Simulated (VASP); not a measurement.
# CoO (Fm-3m) in VASP: single point with PBEsol

Aim: the single point of CoO with PBEsol.

Program: VASP 6.6.1. These are calculated values, not measurements. Logs are shortened: lines on timing, memory, paths and dates and some standing lists are left out, and cuts for length are marked.

### 1 The structure

Symmetry: Fm-3m, No. 225, cubic system. The conventional cell has a = 4.263 Å, b = 4.263 Å, c = 4.263 Å, α = 90.00°, β = 90.00°, γ = 90.00°. Co (site symmetry m-3m) has 6 O at 2.13 Å as nearest neighbours. Around O (site symmetry m-3m) lie 6 Co at 2.13 Å.

### 2 Single point, PBEsol

INCAR

```
SYSTEM = CoO
PREC     = Accurate       ! precision mode
ENCUT    = 450            ! plane-wave cutoff, eV
EDIFF    = 1E-6           ! SCF threshold, eV
ISMEAR   = 0              ! smearing method
SIGMA    = 0.05           ! smearing width, eV
LREAL    = .FALSE.        ! projectors in reciprocal space
LASPH    = .TRUE.         ! aspherical terms in the spheres
NELM     = 150            ! most SCF steps
ALGO     = Normal         ! electronic algorithm
ISIF     = 2              ! what is computed and relaxed
LWAVE    = .FALSE.        ! write WAVECAR
LCHARG   = .FALSE.        ! write CHGCAR
GGA      = PS             ! functional
NBANDS   = 23             ! bands
LORBIT   = 11             ! projections on sites
```

KPOINTS

```
regular mesh
0
G
  9 9 7
  0 0 0
```

POSCAR

```
CoO
1.0
    0.0000000000      2.1315016600      2.1315016600
    4.2630033200      2.1315016600      2.1315016600
    4.2630033200      4.2630033200      0.0000000000
Co O
2 2
Direct
    0.0000000000      0.0000000000      0.0000000000
    0.0000000000      0.0000000000      0.5000000000
    0.5000000000      0.5000000000      0.0000000000
    0.5000000000      0.5000000000      0.5000000000
```

Potentials or basis: VASP PAW PBE potentials, release 64 (Co, O).

Launch:

```sh
$ cat potpaw_PBE.64/Co/POTCAR potpaw_PBE.64/O/POTCAR > POTCAR
$ mpirun -np 1 vasp_std > vasp.out
```

OUTCAR:

```text
SYSTEM = CoO
   PREC = Accurate
   ENCUT = 450
   EDIFF = 1E-6
   ISMEAR = 0
   LREAL = .FALSE.
   LASPH = .TRUE.
   NELM = 150
   ISIF = 2
   GGA = PS
   LORBIT = 11

 ion  position               nearest neighbor table
   1  0.000  0.000  0.000-   4 2.13   3 2.13   4 2.13   3 2.13   4 2.13   4 2.13   2 3.01   2 3.01
                             2 3.01   2 3.01   2 3.01   2 3.01   2 3.01   2 3.01
   2  0.000  0.000  0.500-   3 2.13   3 2.13   4 2.13   4 2.13   3 2.13   3 2.13   1 3.01   1 3.01
                             1 3.01   1 3.01   1 3.01   1 3.01   1 3.01   1 3.01
   3  0.500  0.500  0.000-   2 2.13   1 2.13   2 2.13   1 2.13   2 2.13   2 2.13
   4  0.500  0.500  0.500-   1 2.13   1 2.13   2 2.13   2 2.13   1 2.13   1 2.13

  LATTYP: Found a simple tetragonal cell.
 ALAT       =     3.0143985558
 C/A-ratio  =     1.4142135624

  Lattice vectors:

 A1 = (   0.0000000000,  -2.1315016600,   2.1315016600)
 A2 = (   0.0000000000,  -2.1315016600,  -2.1315016600)
 A3 = (   4.2630033200,   0.0000000000,   0.0000000000)

Analysis of symmetry for initial positions (statically):
=====================================================================
 Subroutine PRICEL returns following result:

  LATTYP: Found a face centered cubic cell.
 ALAT       =     4.2630033200

  Lattice vectors:

 A1 = (  -2.1315016600,   2.1315016600,  -0.0000000000)
 A2 = (  -2.1315016600,   0.0000000000,   2.1315016600)
 A3 = (   0.0000000000,   2.1315016600,   2.1315016600)

   2 primitive cells build up your supercell.

 Routine SETGRP: Setting up the symmetry group for a
 simple tetragonal supercell.

 Subroutine GETGRP returns: Found 16 space group operations
 (whereof 16 operations were pure point group operations)
 out of a pool of 16 trial point group operations.

The static configuration has the point symmetry D_4h.

Analysis of symmetry for dynamics (positions and initial velocities):
=====================================================================
 Subroutine PRICEL returns following result:

  LATTYP: Found a face centered cubic cell.
 ALAT       =     4.2630033200

  Lattice vectors:

 A1 = (  -2.1315016600,   2.1315016600,  -0.0000000000)
 A2 = (  -2.1315016600,   0.0000000000,   2.1315016600)
 A3 = (   0.0000000000,   2.1315016600,   2.1315016600)

   2 primitive cells build up your supercell.

 Routine SETGRP: Setting up the symmetry group for a
 simple tetragonal supercell.

 Subroutine GETGRP returns: Found 16 space group operations
 (whereof 16 operations were pure point group operations)
 out of a pool of 16 trial point group operations.

The dynamic configuration has the point symmetry D_4h.

 Subroutine INISYM returns: Found 16 space group operations
 (whereof 16 operations are pure point group operations),
 and found     2 'primitive' translations

----------------------------------------------------------------------------------------

                                     Primitive cell

  volume of cell :      19.3681

  direct lattice vectors                    reciprocal lattice vectors
    -2.131501660  2.131501660 -0.000000000    -0.234576407  0.234576407 -0.234576407
    -2.131501660  0.000000000  2.131501660    -0.234576407 -0.234576407  0.234576407
     0.000000000  2.131501660  2.131501660     0.234576407  0.234576407  0.234576407

  length of vectors
     3.014398556  3.014398556  3.014398556     0.406298254  0.406298254  0.406298254

  position of ions in fractional coordinates (direct lattice)
     0.000000000  0.000000000  0.000000000
     0.500000000  0.500000000  0.500000000

  ion indices of the primitive-cell ions
   primitive index   ion index
                 1           1
                 2           3

----------------------------------------------------------------------------------------

 KPOINTS: regular mesh

Automatic generation of k-mesh.
 Grid dimensions read from file:
 generate k-points for:    9    9    7

 Generating k-lattice:

[... 20 lines left out ...]
|     Your reciprocal lattice and k-lattice belong to different lattice       |
|     classes:                                                                |
|                                                                             |
|        The reciprocal lattice is simple tetragonal,                         |
|        whereas your k-lattice is triclinic.                                 |
|                                                                             |
|     Results are often still useful ...                                      |
|                                                                             |
 -----------------------------------------------------------------------------

 WARNING: IBZKPT: internal override: KBLOWUP is changed to .FALSE.
      ... skipping the blow-up phase ...

 Subroutine IBZKPT returns following result:
 ===========================================

 Found    256 irreducible k-points:

 Following reciprocal coordinates:
            Coordinates               Weight
  0.000000  0.000000  0.000000      1.000000
  0.111111  0.000000  0.000000      4.000000
  0.222222  0.000000  0.000000      4.000000
  0.333333  0.000000  0.000000      4.000000
  0.444444  0.000000  0.000000      4.000000
  0.111111  0.111111  0.000000      2.000000
[... 16 lines left out ...]
 -0.333333  0.333333  0.000000      2.000000
  0.444444  0.444444  0.000000      2.000000
 [... further k-points ...]
   k-points           NKPTS =    256   k-points in BZ     NKDIM =    256   number of bands    NBANDS=     23
   number of dos      NEDOS =    301   number of ions     NIONS =      4
   total plane-waves  NPLWV =  36288
   dimension x,y,z NGX =    24 NGY =   36 NGZ =   42
   dimension x,y,z NGXF=    48 NGYF=   72 NGZF=   84
   ions per type =               2   2
   NGX,Y,Z   is equivalent  to a cutoff of  13.24, 11.46, 11.58 a.u.
   NGXF,Y,Z  is equivalent  to a cutoff of  26.47, 22.93, 23.16 a.u.
 SYSTEM =  CoO
   PREC   = accura    normal or accurate (medium, high low for compatibility)
   ISTART =      0    job   : 0-new  1-cont  2-samecut
   ICHARG =      2    charge: 1-file 2-atom 10-const
   ISPIN  =      1    spin polarized calculation?
   LNONCOLLINEAR =      F non collinear calculations
   LSORBIT =      F    spin-orbit coupling
   LASPH  =      T    aspherical Exc in radial PAW
   ENCUT  =  450.0 eV  33.07 Ry    5.75 a.u.   5.21  9.03 10.43*2*pi/ulx,y,z
   NELM   =    150;   NELMIN=  2; NELMDL= -5     # of ELM steps
   EDIFF  = 0.1E-05   stopping-criterion for ELM
   LREAL  =      F    real-space projection
   EDIFFG = 0.1E-04   stopping-criterion for IOM
   NSW    =      0    number of steps for IOM
   IBRION =     -1    ionic relax: 0-MD 1-quasi-New 2-CG
   NFREE  =      0    steps in history (QN), initial steepest desc. (CG)
   ISIF   =      2    stress and relaxation
   ISYM   =      2    0-nonsym 1-usesym 2-fastsym
   POTIM  = 0.5000    time-step for ionic-motion
   TEBEG  =    0.0;   TEEND  =   0.0 temperature during run
   PSTRESS=    0.0 pullay stress
   NELECT =      30.0000    total number of electrons
   NUPDOWN=      -1.0000    fix difference up-down
   EMIN   =  10.00;   EMAX   =-10.00  energy-range for DOS
   EFERMI =   0.00;   METHOD = LEGACY
   ISMEAR =     0;   SIGMA  =   0.05  broadening in eV -4-tet -1-fermi 0-gaus
   EFERMI_NEDOS =   21; number of points for ismear=-14 and -15
   IALGO  =     38    algorithm
   IMIX   =      4    mixing-type and parameters
     AMIX     =   0.40;   BMIX     =  1.00
     AMIX_MAG =   1.60;   BMIX_MAG =  1.00
  volume/ion in A,a.u.               =       9.68        65.35
  Fermi-wavevector in a.u.,A,eV,Ry     =   1.503406  2.841025 30.752286  2.260229
  Thomas-Fermi vector in A             =   2.614520
   LORBIT       =     11    0 simple, 1 ext, 2 COOP (PROOUT), +10 PAW based schemes
   GGA     = PS    functional components
   LHFCALC =     F    Hartree Fock is set to
   AEXX    =    0.0000 exact exchange contribution
   IVDW    =     0    specifies the selected vdW correction
   LEPSILON=     F    determine dielectric tensor
   LRPA    =     F    only Hartree local field effects (RPA)
 non-spin polarized calculation
 Gauss-broadening in eV      SIGMA  =   0.05
  energy-cutoff  :      450.00
  volume of cell :       38.74
 maximum number of plane-waves:       856
 NGX is ok and might be reduce to    24
   NGX = 11   NGY = 19   NGZ = 21

 number of electron      30.0000009 magnetization

 Free energy of the ion-electron system (eV)
  ---------------------------------------------------
  ext. energy  EPLUGINS =         0.00000000
  ---------------------------------------------------
  free energy    TOTEN  =       -26.92827896 eV

  energy without entropy =      -26.91880016  energy(sigma->0) =      -26.92353956

 E-fermi :   7.4869     XC(G=0): -12.6641

 val. band max:        7.4861292402   @ k =   0.4444  -0.3333   0.2857
 cond. band min:       7.4876668459   @ k =   0.4444  -0.4444   0.2857
 fundamental gap:      0.0015376057
 Fermi energy:         7.4869298936

 k-point     1 :       0.0000    0.0000    0.0000
  band No.  band energies     occupation
      1     -12.7196      2.00000
      2     -11.4916      2.00000
      3       0.6833      2.00000
      4       3.0471      2.00000
      5       3.0471      2.00000
      6       4.2013      2.00000
[... 613 lines left out ...]
     22      17.3859      0.00000
     23      19.4916      0.00000

 [... further k-points ...]

------------------------ aborting loop because EDIFF is reached ----------------------------------------

  FORCE on cell =-STRESS in cart. coord.  units (eV):
  Direction    XX          YY          ZZ          XY          YZ          ZX
  --------------------------------------------------------------------------------------
  -------------------------------------------------------------------------------------
  Total       -7.3206273     -7.3311369     -7.3311369      0.0000000      0.0000000     -0.0000000
  in kB     -302.7902328   -303.2249246   -303.2249246      0.0000000      0.0000000     -0.0000000
  external PRESSURE =    -303.0800273 kB  Pullay stress =       0.0000000 kB

 VOLUME and BASIS-vectors are now :
 -----------------------------------------------------------------------------
  energy-cutoff  :      450.00
  volume of cell :       38.74
      direct lattice vectors                 reciprocal lattice vectors
     0.000000000  2.131501660  2.131501660    -0.234576407  0.234576407  0.234576407
     4.263003320  2.131501660  2.131501660     0.234576407 -0.234576407  0.234576407
     4.263003320  4.263003320  0.000000000     0.000000000  0.234576407 -0.234576407

 POSITION                                       TOTAL-FORCE (eV/Angst)
 -----------------------------------------------------------------------------------
      0.00000      0.00000      0.00000         0.000000     -0.000000      0.000000
      2.13150      2.13150      0.00000         0.000000     -0.000000      0.000000
      2.13150      2.13150      2.13150        -0.000000      0.000000      0.000000
      4.26300      4.26300      2.13150         0.000000      0.000000     -0.000000
 -----------------------------------------------------------------------------------
    total drift:                                0.000000     -0.000000     -0.000000

  FREE ENERGIE OF THE ION-ELECTRON SYSTEM (eV)
  ---------------------------------------------------
  free  energy   TOTEN  =       -26.9282789591 eV

  energy  without entropy=      -26.9188001577  energy(sigma->0) =      -26.92353956

 total charge

# of ion       s       p       d       tot
------------------------------------------
    1        0.274   0.324   7.314   7.913
    2        0.274   0.324   7.314   7.913
    3        1.564   3.332   0.000   4.897
    4        1.564   3.332   0.000   4.897
--------------------------------------------------
tot          3.678   7.313  14.628  25.620
```

It took 2.9 min on 1 thread of AMD EPYC 9R45 (Zen 5), shared host; peak memory 0.27 GiB.

What came out:

| Property | Result |
| --- | --- |
| Free energy | -26.9283 eV |
| Band gap on the k mesh | none (metal or under the smearing width) |
| Valence electrons inside the program's atomic spheres | Co 7.91; O 4.90 |

Caveat: the cutoff is under 1.25 times the usual one of these potentials, so pressure, stress and relaxed cells hold a basis-set (Pulay) error; the pressure on the cell as given is tens of GPa; the PAW data sets were made with another functional, which shifts forces and pressure a little; the run has no spin polarisation; semilocal functionals often make such compounds metallic where correlation or magnetic order opens a gap, which also shifts bond lengths. Spin polarisation is off, so any magnetic state and its effect on volume and gap are missing.
